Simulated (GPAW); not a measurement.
TiAl3:

```xyz
4
Lattice="2.8397 0.0000 0.0000 0.0000 4.6813 0.0000 0.0000 0.0000 4.9007" Properties=species:S:1:pos:R:3 pbc="T T T"
Ti    0.0000    2.3406    0.8131
Al    0.0000    0.0000    4.0965
Al    1.4198    0.0000    1.6217
Al    1.4198    2.3406    3.2701
```

The cell comes from a database or a generator and needn't be the stable form of this composition.

* Program: GPAW 26.7.0
* Task: relaxation of cell and atoms
* Functional: PBEsol
* Dispersion: D3(BJ)+ATM
* Potentials or basis: PAW data sets generated in the run's folder for this functional
* Cutoff: 600 eV
* Basis: pw
* k mesh: 7 × 4 × 4
* Occupations: fermi-dirac, width 0.05 eV
* Spin: no spin polarisation

At the start: pressure -5.8 GPa; volume 16.29 Å³/atom.

Question: How do energy, volume and symmetry change on relaxing?

Answer: Over 10 steps the energy falls by 18.3 meV/atom and the volume is 15.35 Å³/atom (-5.7 %); space group Pmm2 (No. 25, to 0.05 Å).

Step by step:
| step | energy change (eV) | largest force (eV/Å) | pressure (GPa) | volume (Å³) |
| --- | --- | --- | --- | --- |
| 1 | 0.0000 | 0.0693 | -5.81 | 65.15 |
| 2 | -0.0145 | 0.0561 | -5.23 | 64.74 |
| 3 | -0.0696 | 0.0805 | 0.57 | 61.21 |
| 4 | -0.0707 | 0.0590 | 0.11 | 61.45 |
| 5 | -0.0714 | 0.0380 | -0.07 | 61.54 |
| 6 | -0.0726 | 0.0375 | -0.20 | 61.59 |
| 7 | -0.0728 | 0.0525 | -0.07 | 61.52 |
| 8 | -0.0729 | 0.0499 | 0.08 | 61.43 |
| 9 | -0.0730 | 0.0366 | 0.16 | 61.39 |
| 10 | -0.0732 | 0.0181 | 0.15 | 61.40 |

Final structure:
```yaml
crystal:
  lattice:
    - [2.81591, 0.00000, 0.00000]
    - [0.00000, 4.53057, 0.00000]
    - [0.00000, 0.00000, 4.81296]
  atoms:
    - { symbol: Ti, position: [0.00000, 0.50000, 0.16604] }
    - { symbol: Al, position: [0.00000, 0.00000, 0.83558] }
    - { symbol: Al, position: [0.50000, 0.00000, 0.32977] }
    - { symbol: Al, position: [0.50000, 0.50000, 0.66861] }
```

Caveat: the real-space grid changes only in steps as the cell moves; pairwise dispersion overbinds metals, which lowers pressure and volume.

Run time: the GPAW run behind this (4 atoms in its input) took 4.7 min on one thread of Arm Neoverse V1. The host was shared with other jobs, which can slow a run.
